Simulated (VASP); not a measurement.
Runs of VASP 6.6.1 on SrSi3Au. The structure is tetragonal, space group I4mm (No. 107). Conventional cell: a = 4.428 Å, b = 4.428 Å, c = 9.910 Å, α = 90.00°, β = 90.00°, γ = 90.00°. Au (site symmetry 4mm) has 5 Si at 2.52 to 2.53 Å as nearest neighbours. Sr (site symmetry 4mm) is surrounded by 13 Si at 3.27 to 3.76 Å and 5 Au at 3.40 to 3.63 Å. Si (site symmetry 2mm) is surrounded by 2 Au at 2.53 Å and 2 Si at 2.53 Å. Si (site symmetry 4mm) is surrounded by 1 Au at 2.52 Å and 4 Si at 2.53 Å. The cell is a database's computed one.

| task | level | potentials or basis | cell | cutoff (eV) | smearing | gap on the mesh (eV) | pressure (GPa) | relaxed volume (Å³/atom) | largest force (eV/Å) |
| --- | --- | --- | --- | --- | --- | --- | --- | --- | --- |
| single point | PBE | VASP PAW PBE potentials, release 64 (Au, Sr_sv, Si) | as given | 520 | gaussian 0.011 eV | none | 1.2 | - | (a) |
| single point | RPBE | VASP PAW PBE potentials, release 64 (Au_GW, Sr_sv_GW, Si_GW) | as given | 550 | gaussian 0.05 eV | none | 3.2 | - | (b) |
| relaxation of cell and atoms | PW91 | VASP PAW PBE potentials, release 64 (Au, Sr_sv, Si) | relaxed | 600 | fermi-dirac 0.05 eV | none | 0.0 | 19.83 | 0.01 |
| relaxation of cell and atoms | AM05 | VASP PAW PBE potentials, release 64 (Au, Sr_sv, Si) | relaxed | 600 | fermi-dirac 0.05 eV | none | 0.0 | 18.94 | 0.02 |

Alike in all rows: no spin polarisation; k mesh 9 × 9 × 9.

Question: Fill in the values left out.

Answer: (a) 0.10; (b) 0.13.

Caveats: the PAW data sets were made with another functional, which shifts forces and pressure a little (some runs).

A k mesh can miss the band edges, and the runs leave out spin-orbit coupling on Au, Sr.

A gap of «none» marks a metal or a gap under the smearing width.

Wall-clock times with 5 atoms in the input: PBE single point, 2 min; PW91 cell relaxation, 6.9 min; AM05 cell relaxation, 7.1 min; RPBE single point, 8.5 min. They ran on one MPI rank of Intel Xeon 6975P-C (Granite Rapids) or Intel Xeon Platinum 8375C (Ice Lake). Launch command: `mpirun -np 1 vasp_std > vasp.out`. The times give a sense of scale, and aren't a controlled comparison. The hosts were shared with other jobs.
